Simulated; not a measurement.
**RbScS₂: frozen-core PAW against all-electron methods**

```
Rb Sc S
1.0
     1.91495    1.10560    7.55200
    -1.91495    1.10560    7.55200
     0.00000   -2.21119    7.55200
Rb Sc S
1 1 2
Direct
  0.00000 0.00000 0.00000
  0.50000 0.50000 0.50000
  0.22811 0.22811 0.22811
  0.77189 0.77189 0.77189
```

Atoms are numbered in the order listed.

The structure is an experimental refinement, used without relaxation.

Levels of theory: DFT, PBEsol, PAW with the program's default frozen-core files, scalar-relativistic; DFT, PBEsol, all-electron LAPW, scalar-relativistic.

For PAW: a Γ-centred 9×9×9 k mesh, Fermi–Dirac smearing of 0.01 eV, cutoff 420 eV, no spin polarisation; the PAW files were made with PBE, and the program remakes their frozen cores for this functional. LAPW targets a basis error of 0.5 meV/atom. The runs share mesh, smearing and spin set-up. Plane-wave (PAW) pressures include the program's estimate of the Pulay term.

Stress and pressure are positive in compression.

Levels count from the top of the valence band.

PAW results:

| quantity | PAW |
| --- | --- |
| pressure (GPa) | -1.17 |
| stress xx (GPa) | -1.09 |
| stress zz (GPa) | -1.34 |
| force on S3, z (eV/Å) | -0.079 |
| band gap (eV) | 1.644 |
| highest filled level at H0 (eV) | -1.426 |
| lowest empty level at H0 (eV) | 2.663 |
| highest filled level at S0 (eV) | -1.403 |
| lowest empty level at S0 (eV) | 2.669 |
| highest filled level at Γ (eV) | 0.000 |
| lowest empty level at Γ (eV) | 2.431 |

(1) What does full-potential LAPW give for the same quantities?

## Answers

(1) 
```json
{"quantity": "pressure (GPa)", "LAPW": "-1.17"}
{"quantity": "stress xx (GPa)", "LAPW": "-1.09"}
{"quantity": "stress zz (GPa)", "LAPW": "-1.34"}
{"quantity": "force on S3, z (eV/Å)", "LAPW": "-0.078"}
{"quantity": "band gap (eV)", "LAPW": "1.644"}
{"quantity": "highest filled level at H0 (eV)", "LAPW": "-1.426"}
{"quantity": "lowest empty level at H0 (eV)", "LAPW": "2.663"}
{"quantity": "highest filled level at S0 (eV)", "LAPW": "-1.402"}
{"quantity": "lowest empty level at S0 (eV)", "LAPW": "2.669"}
{"quantity": "highest filled level at Γ (eV)", "LAPW": "0.000"}
{"quantity": "lowest empty level at Γ (eV)", "LAPW": "2.431"}
```

Time and hardware: of two timed runs behind this (inputs of 4 atoms), the shorter took 38 s of wall time and the longer 1.7 min, on one thread of Arm Neoverse V2. Launch command: `dft run input.yaml --threads 1 --pin off --max-ram 4096MiB --backend cpu --events-out ev --progress --plain --runs-dir out`. The hosts were shared, and the program was a development build.
